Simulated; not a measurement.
# Bands of BAsO$_{4}$

```yaml
crystal:
  lattice:
    - [-2.22900, 2.22900, 3.39800]
    - [2.22900, -2.22900, 3.39800]
    - [2.22900, 2.22900, -3.39800]
  atoms:
    - { symbol: B, position: [0.75000, 0.25000, 0.50000] }
    - { symbol: As, position: [0.00000, 0.00000, 0.00000] }
    - { symbol: O, position: [0.40000, 0.30000, 0.42000] }
    - { symbol: O, position: [0.70000, 0.12000, 0.10000] }
    - { symbol: O, position: [0.88000, 0.98000, 0.58000] }
    - { symbol: O, position: [0.02000, 0.60000, 0.90000] }
```

Atom numbers follow the list: B1, As2, O3, O4, O5, O6.

The cell comes from COD entry 1010300, which wasn't checked; take it as a given geometry. It is an old determination, and later ones may differ.

Level of theory: DFT, PBE, all-electron LAPW, scalar-relativistic.

Numerical set-up: a Γ-centred 7×7×8 k mesh, Fermi–Dirac smearing of 0.02 eV, basis error target 1 meV/atom, no spin polarisation; this mesh doesn't keep the crystal's whole symmetry, which leaves small spurious terms.

Points in fractions of the reciprocal vectors of this cell: Γ (0, 0, 0), X (0, 0, 0.5), P (0.25, 0.25, 0.25), N (0, 0.5, 0), M (0.5, 0.5, -0.5), S (0.358, 0.642, -0.358), S0 (-0.358, 0.358, 0.358). The path joins them by straight lines in the order Γ–X–P–N–Γ–M–S–S0–Γ; legs that retrace an earlier one aren't tabulated. Energies are in eV from the top of the valence band.

**Question.** Is there a gap, and where are the band edges?

**Answer.** 5.22 eV, indirect from N (0, 0.5, 0) to Γ.

**Question.** List the levels between -14 and 8 eV at the symmetry points.

**Answer.** 
Γ: -10.55, -6.54 (×2), -5.53, -3.14, -2.43, -1.57, -0.91 (×2), -0.51, -0.43 (×2), 5.22
X: -9.14, -7.73, -5.54, -4.81, -3.34, -2.95, -1.90 (×2), -0.58, -0.55, -0.36, -0.11, 6.59
P: -9.08, -7.62, -5.73, -5.18, -3.09, -2.77, -1.79, -1.68, -0.71, -0.56, -0.50, -0.16, 6.55
N: -9.54, -6.71, -5.98, -5.36, -3.21, -2.71, -1.99, -1.48, -1.11, -0.85, -0.39, 0.00, 6.47
M: -8.29, -7.24, -5.50 (×2), -2.71, -2.26, -2.03, -2.02 (×2), -1.80, -0.06 (×2), 7.31
S: -8.70, -7.12, -5.78, -5.23, -3.21, -2.77, -2.07, -1.76, -1.36, -0.94, -0.21, -0.16, 6.95
S0: -8.70, -7.12, -5.78, -5.23, -3.21, -2.77, -2.07, -1.76, -1.36, -0.94, -0.21, -0.16, 6.95

The run behind this (6 atoms in its input) took 7.6 min (wall time) on 2 threads (processor not recorded). The program was a development build.
